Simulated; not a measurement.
**BaZrF₆: levels and charges under dearer methods**

A database entry relaxed whole under r2SCAN at zero pressure (Cmme, No. 67):

```xyz
16
Lattice="3.8141 -5.7550 0.0000 3.8141 5.7550 0.0000 0.0000 0.0000 5.4674" Properties=species:S:1:pos:R:3 pbc="T T T"
Ba    3.8141   -2.8775    2.3951
Ba    3.8141    2.8775    3.0722
Zr    1.9070    0.0000    0.0000
Zr    5.7211    0.0000    0.0000
F     3.8141   -0.7600    0.8649
F     3.8141   -4.9950    0.8649
F     3.8141    0.7600    4.6024
F     3.8141    4.9950    4.6024
F     6.1606   -1.4552    1.3574
F     5.2816    1.4552    1.3574
F     6.1606    1.4552    4.1100
F     5.2816   -1.4552    4.1100
F     1.4675    1.4552    4.1100
F     2.3466   -1.4552    4.1100
F     1.4675   -1.4552    1.3574
F     2.3466    1.4552    1.3574
```

Its volume is 15.00 Å³ an atom, -0.1 % against the entry's 15.02, a measured cell (1976, 293 K).

Single points on this cell with plane-wave PAW DFT (r2SCAN 500 eV, hybrids 420 eV; fermi-dirac occupations of width 0.020 eV; no moments): r2SCAN on a 4×4×6 Γ-centred mesh; r2SCAN with spin-orbit coupling on a 2×2×2 Γ-centred mesh; HSE06 on a 2×2×4 Γ-centred mesh; PBE0 on a 2×2×4 Γ-centred mesh.

Question: How do gap, pressure and charges move from level to level?

Answer: The runs give:

```csv
level,"gap (eV), or kind",pressure (GPa),Bader charge of Ba (e),Bader charge of Zr (e),Bader charge of F (e)
r2SCAN,7.20,0.0,+1.77,+2.90,-0.78
r2SCAN with spin-orbit coupling,7.17,0.0,+1.77,+2.90,-0.78
HSE06,8.72,0.0,+1.79,+2.95,-0.79
PBE0,9.52,-0.1,+1.79,+2.96,-0.79
```

Under r2SCAN the gap is 7.20 eV, over mesh and band path. HSE06 moves it by +1.53 eV and PBE0 by +2.32 eV; PBE0 keeps its exact exchange at long range, which widens the gap over HSE06's by 0.79 eV on their common mesh. Spin-orbit coupling moves the r2SCAN gap by -0.03 eV. The charge on Zr goes from +2.90 to +2.95 e under HSE06.

Caveats: the relaxation kept the start's symmetry; HSE06 is read on its mesh and at the zone's corners, PBE0 on its mesh alone; hybrid pressures are good to a few tenths of a GPa; pressure is positive in compression.

Run times: 5 timed runs behind this (inputs of 16 atoms) took 37 s to 2.5 min of wall time each (median 93 s), on 6 threads of Intel Xeon Platinum 8488C (Sapphire Rapids). Launch command: `dft run input.yaml --threads 6 --pin off --max-ram 14336MiB --backend cpu --events-out ev --progress --plain --runs-dir out`. The hosts were shared, and the program was a development build.
